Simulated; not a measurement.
The cell comes from COD entry 9008319, which wasn't checked; take it as a given geometry.

A run of the program printed the following.

```
hamiltonian.pseudopotentials.datasets: crystal makes datasets for this crystal and solves the spheres of its atoms anew in each pass: cutoff 220.0 eV, the density's 880.0 eV; for an error of 0.50 meV an atom under PBE, 3.0 meV for the cell; an energy difference from a run of another recipe may be off by several times the error for the cell, under r2SCAN by more, where some 0.1 meV an atom stays at smaller errors; Mg in spheres of 1.143 Å, 2 of its electrons in bands, 8 on its site; Cu in spheres of 1.376 Å, 11 of its electrons in bands, 8 on its site; As in spheres of 1.376 Å, 5 of its electrons in bands, 10 on its site; only band paths and densities of states list, in semicore columns, the levels of the semicore shells that are solved separately: 2s of Mg, 2p of Mg, 3s of Cu, 3p of Cu, 3d of As
Engine: dft
Pseudopotentials: kind: all_electron
Pseudopotential: Mg, paw, valence charge 10, recommended cutoff 220 eV (normal), Koelling and Harmon's equation, gaussian nucleus
Pseudopotential: Cu, paw, valence charge 19, recommended cutoff 220 eV (normal), Koelling and Harmon's equation, gaussian nucleus
Pseudopotential: As, paw, valence charge 15, recommended cutoff 220 eV (normal), Koelling and Harmon's equation, gaussian nucleus
Functional definition: PBE
  parameter kappa = 0.804
  parameter beta = 0.06672455060314922
  exchange = pbe_x(kappa = kappa, mu = beta*pi^2/3)
  correlation = pbe_c(beta = beta)
Crystal: 6 atoms, lattice volume = 97.871 Å³
Basis set: ecut = 220 eV, 707 PW (Γ), exchange–correlation on 40×40×64 points (8 copies of the dense FFT grid, shifted against one another)
Bands: 24, of which v1, the nominal top of the filled ones, is band 18 counted from 1 (17 counted from 0)
Symmetry: 16 space group operations
Space group: P4/nmm (ITA 129), of the structure as read, at distance tolerance 4.6e-5 Å
k-points: 45 of 320
Non-local potential: Mg, projectors of the file, l = 0: 1, l = 1: 1
Non-local potential: Cu, projectors of the file, l = 0: 1, l = 1: 1, l = 2: 2
Non-local potential: As, projectors of the file, l = 0: 1, l = 1: 1
PAW form: soft (Blöchl's): semilocal exchange-correlation on the pseudo side does not see the compensation charge
PAW one-centre angular grid: Mg, 110 points (default); XC on its mesh's 1953 points in the sphere
PAW one-centre angular grid: Cu, 590 points (default); XC on its mesh's 1925 points in the sphere
PAW one-centre angular grid: As, 110 points (default); XC on its mesh's 1909 points in the sphere
Initial density: superposition of atomic densities (neutral atoms: chi_scale 0, normalization atom)
Initial wavefunctions: pseudopotential atomic-orbital guess
Functional: x = pbe(κ = 0.804, μ = 0.2195149727645171), c = pbe(β = 0.06672455060314922)
iter 1 solved again at ethr=3.51e-2 eV; its pass at ethr=1.00e-1 eV (dr2=1.26e1 eV) is discarded
SCF iter   1: F=—  HF=-224021.519707 eV  |F-HF|=—  |Δ(HF+E_count)|=         —  Δρ=1.05e-1  dr2=1.35e1  ethr=3.51e-2  ⟨swp⟩=2.1  Hψ=6021  notcnv=0
preconditioner: auto → Kerker (q_TF=auto, 2.309 Å⁻¹)  [metal: Δε(μ)=0.056 eV  Ē_g=6.293 eV  σ=0.030 eV  W_gap=0.39  n_scr=20 (ndim 8)  ℏωp=22.5 eV  f_vac=0.000  D(μ)=0.72/eV (n_scr^D=2)]
SCF iter   2: F=—  HF=-224023.423161 eV  |F-HF|=—  |Δ(HF+E_count)|=    1.90e0  Δρ=5.54e-2  dr2=4.23e0  ethr=3.51e-2  ⟨swp⟩=3.2  Hψ=2975  notcnv=0  defer=1
iter 3 solved again at ethr=1.11e-3 eV; its pass at ethr=1.18e-2 eV (dr2=3.99e-1 eV) is discarded
SCF iter   3: F=—  HF=-224019.440032 eV  |F-HF|=—  |Δ(HF+E_count)|=    3.98e0  Δρ=1.93e-2  dr2=4.07e-1  ethr=1.11e-3  ⟨swp⟩=2.1  Hψ=5619  notcnv=0  defer=4
SCF iter   4: F=—  HF=-224019.325569 eV  |F-HF|=—  |Δ(HF+E_count)|=   1.14e-1  Δρ=1.13e-2  dr2=1.45e-1  ethr=1.11e-3  ⟨swp⟩=2.1  Hψ=2165  notcnv=0  defer=2
SCF iter   5: F=—  HF=-224019.305324 eV  |F-HF|=—  |Δ(HF+E_count)|=   2.02e-2  Δρ=5.32e-3  dr2=3.71e-2  ethr=4.02e-4  ⟨swp⟩=3.2  Hψ=2672  notcnv=0  defer=4
SCF iter   6: F=—  HF=-224019.305207 eV  |F-HF|=—  |Δ(HF+E_count)|=   1.17e-4  Δρ=2.76e-3  dr2=1.14e-2  ethr=1.03e-4  ⟨swp⟩=2.5  Hψ=2191  notcnv=0  defer=7
SCF iter   7: F=—  HF=-224019.309446 eV  |F-HF|=—  |Δ(HF+E_count)|=   4.24e-3  Δρ=1.35e-3  dr2=2.62e-3  ethr=3.17e-5  ⟨swp⟩=2.3  Hψ=1969  notcnv=0  defer=7
SCF iter   8: F=—  HF=-224019.309329 eV  |F-HF|=—  |Δ(HF+E_count)|=   1.17e-4  Δρ=5.77e-4  dr2=3.74e-4  ethr=7.27e-6  ⟨swp⟩=3.2  Hψ=3090  notcnv=0  defer=7
SCF iter   9: F=—  HF=-224019.308992 eV  |F-HF|=—  |Δ(HF+E_count)|=   3.37e-4  Δρ=9.72e-5  dr2=1.17e-5  ethr=1.04e-6  ⟨swp⟩=3.1  Hψ=2388  notcnv=0  defer=4
SCF iter  10: F=—  HF=-224019.308968 eV  |F-HF|=—  |Δ(HF+E_count)|=   2.42e-5  Δρ=1.46e-4  dr2=2.97e-5  ethr=3.25e-8  ⟨swp⟩=3.9  Hψ=2791  notcnv=0  defer=2
SCF iter  11: F=—  HF=-224019.309023 eV  |F-HF|=—  |Δ(HF+E_count)|=   5.59e-5  Δρ=1.34e-4  dr2=2.38e-5  ethr=3.25e-8  ⟨swp⟩=2.3  Hψ=1933  notcnv=0  defer=2
SCF iter  12: F=—  HF=-224019.309020 eV  |F-HF|=—  |Δ(HF+E_count)|=   3.39e-6  Δρ=4.96e-5  dr2=3.38e-6  ethr=3.25e-8  ⟨swp⟩=2.6  Hψ=1940  notcnv=0  defer=2
SCF iter  13: F=-224019.309019 eV  HF=-224019.309019 eV  |F-HF|=9.85e-8  |Δ(HF+E_count)|=   8.39e-7  Δρ=6.19e-6  dr2=4.87e-8  ethr=9.39e-9  ⟨swp⟩=3.0  Hψ=2089  notcnv=0  defer=1
SCF 1 converged in 13 iterations: F = -224019.309020 eV  dr2 = 4.87e-8
  Residual-converged pass: ⟨swp⟩=4.4  Hψ=3396  notcnv=0  max |occ|·‖R‖ = 6.6e-6 eV (tolerance 6.7e-6 eV)  dr2=3.82e-8  dr2_onsite=5.56e-8  max |Δocc| = 6.5e-9
  greatest PAW one-centre occupation: 0.948 electrons in one spin orbital (limit 2), on the Cu atom at site 2 (counted from 0), in its partial waves of l = 2
NSCF: frozen V_eff on 65 k-points
SCF converged after 13 iterations
Free energy (F): -224019.309020 eV
Harris-Foulkes:  -224019.309020 eV  (|F-HF|=9.85e-8)
Internal energy: -224019.302441 eV  (E = F + TS)
E sigma→0 (E₀):  -224019.305731 eV
Entropy (-TS):   -0.006578 eV (-1.096 meV/atom)
Past the cutoff: the bands carry plane waves up to 1.75 times it, of which those up to 1.5 times it add -0.000592 eV an atom, each by itself; the spheres take 0.000293 eV an atom off the energy for waves past 1.75 times it
By the cutoff:   a pressure is off by up to 0.008 GPa (1.2 times the spheres' own share and the shells' term, over an atom's volume, and 0.004 GPa: a bound that held against runs at twice the plane waves)
Past the cutoffs: a stress includes 0.0066 GPa for waves and charges beyond them, in addition to the slope of what the spheres take
In the spheres:  the bands' charges fall short by 1.1e-6 e at most (sound up to 1e-3), those of shells solved beside the bands by 2.8e-7 e (sound up to 5e-4)
Fermi energy:    11.913458 eV
--- Per-component energies (eV) ---
  The terms above E_closure are by the made datasets' own strengths, without shells solved beside the bands.
--- Forces (eV/Å), atoms counted from 1 ---
  atom   1  Mg     0.00000000     0.00000000     1.08027020
  atom   2  Mg     0.00000000     0.00000000    -1.08027020
  atom   3  Cu     0.00000000     0.00000000     0.00000000
  atom   4  Cu     0.00000000     0.00000000     0.00000000
  atom   5  As     0.00000000     0.00000000     2.54854352
  atom   6  As     0.00000000     0.00000000    -2.54854352
  max |Σ_I F_I| component: 0.00e0 eV/Å
--- Stress (GPa, compression-positive) ---
        4.410224       0.000000       0.000000
        0.000000       4.410224       0.000000
        0.000000       0.000000       4.654887
  P = ⅓ Tr σ = 4.4918 GPa (44.918 kbar)
  It holds what live shells' own plane waves past their cutoff add
--- PAW observables at the nuclei: V_zz in 10²¹ V/m², potentials from the cell's mean, atoms counted from 1 ---
  atom   1  Mg V_zz =    +0.270888   η = 0.0000   by run symmetry: allowed
            electrostatic potential = -1105.260101 V   contact ρ = 7803.856605 e/Å³
  atom   2  Mg V_zz =    +0.270888   η = 0.0000   by run symmetry: allowed
            electrostatic potential = -1105.260101 V   contact ρ = 7803.856605 e/Å³
  atom   3  Cu V_zz =    +0.604497   η = 0.0000   by run symmetry: allowed
            electrostatic potential = -3756.323241 V   contact ρ = 147631.059386 e/Å³
  atom   4  Cu V_zz =    +0.604497   η = 0.0000   by run symmetry: allowed
            electrostatic potential = -3756.323241 V   contact ρ = 147631.059386 e/Å³
  atom   5  As V_zz =   +11.834117   η = 0.0000   by run symmetry: allowed
            electrostatic potential = -4516.510551 V   contact ρ = 235583.092012 e/Å³
  atom   6  As V_zz =   +11.834117   η = 0.0000   by run symmetry: allowed
            electrostatic potential = -4516.510551 V   contact ρ = 235583.092012 e/Å³
--- Band table (eV; the first three rows and the last of 45) ---
  k-point 0: bands = ["-0.6754", "1.4242", "4.9599", "7.3629", "7.7821", "7.8537", "7.8537", "8.2743", "8.5903", "8.7123", "8.7123", "9.0400", "9.2512", "9.3871", "9.4132", "9.4132", "11.7507", "12.5036", "12.5036", "13.7596", "14.4871", "14.4871", "15.0473"]
  k-point 1: bands = ["-0.5848", "1.1873", "5.2707", "7.3247", "7.7822", "7.7999", "7.7999", "8.2954", "8.5989", "8.7231", "8.7231", "9.0400", "9.0471", "9.3871", "9.6265", "9.6265", "11.9323", "11.9323", "12.0166", "13.8489", "15.0991", "15.0991", "15.1091"]
  k-point 2: bands = ["-0.3876", "0.7890", "5.8344", "7.1432", "7.7267", "7.7267", "7.7825", "8.3241", "8.6130", "8.7328", "8.7328", "8.8076", "9.0400", "9.3871", "10.1863", "10.1863", "11.0247", "11.0247", "12.6188", "13.9159", "14.1293", "14.6488", "15.8506"]
  k-point 44: bands = ["1.4129", "1.4129", "6.5418", "6.5418", "7.3011", "7.3011", "7.7023", "7.7023", "8.0774", "8.0774", "8.1678", "8.1678", "8.6100", "8.6100", "8.8284", "8.8284", "9.9082", "9.9082", "13.2500", "13.2500", "14.1248", "14.1248", "16.1242"]
```

The cell and starting positions:

```
CELL_PARAMETERS angstrom
3.96100 0.00000 0.00000
0.00000 3.96100 0.00000
0.00000 0.00000 6.23800
ATOMIC_POSITIONS crystal
Mg 0.50000 0.00000 0.25000
Mg 0.00000 0.50000 0.75000
Cu 0.00000 0.00000 0.00000
Cu 0.50000 0.50000 0.00000
As 0.50000 0.00000 0.66500
As 0.00000 0.50000 0.33500
```

Parts of the input that the log doesn't repeat:

```yaml
  band_path:
    path:
      - [0.0, 0.0, 0.0]
      - [0.0, 0.5, 0.0]
      - [0.5, 0.5, 0.0]
      - [0.0, 0.0, 0.0]
      - [0.0, 0.0, 0.5]
      - [0.0, 0.5, 0.5]
      - [0.5, 0.5, 0.5]
      - [0.0, 0.0, 0.5]
      - [0.0, 0.5, 0.0]
    npoints: 8
output:
  forces: true
  stress: true
  eigenvalues: true
  efg: { contact_densities: true }
```

(1) Write the input that produced this log.

Answers

(1) 
```yaml
crystal:
  lattice:
    - [3.961, 0.0, 0.0]
    - [0.0, 3.961, 0.0]
    - [0.0, 0.0, 6.238]
  atoms:
    - { symbol: Mg, position: [0.5, 0.0, 0.25] }
    - { symbol: Mg, position: [0.0, 0.5, 0.75] }
    - { symbol: Cu, position: [0.0, 0.0, 0.0] }
    - { symbol: Cu, position: [0.5, 0.5, 0.0] }
    - { symbol: As, position: [0.5, 0.0, 0.665] }
    - { symbol: As, position: [0.0, 0.5, 0.335] }
kpoints:
  mp_grid: { grid: [8, 8, 5] }
  band_path:
    path:
      - [0.0, 0.0, 0.0]
      - [0.0, 0.5, 0.0]
      - [0.5, 0.5, 0.0]
      - [0.0, 0.0, 0.0]
      - [0.0, 0.0, 0.5]
      - [0.0, 0.5, 0.5]
      - [0.5, 0.5, 0.5]
      - [0.0, 0.0, 0.5]
      - [0.0, 0.5, 0.0]
    npoints: 8
scf:
  occupations: { method: fermi_dirac, width: 0.03 }
hamiltonian:
  xc: pbe
  pseudopotentials: { kind: all_electron, datasets: crystal }
output:
  forces: true
  stress: true
  eigenvalues: true
  efg: { contact_densities: true }
```
This is the input that was run; digits and keys that the log doesn't show could differ in an equivalent one.

Run time: the run behind this (6 atoms in its input) took 18 s on 2 threads (processor not recorded). The program was a development build.
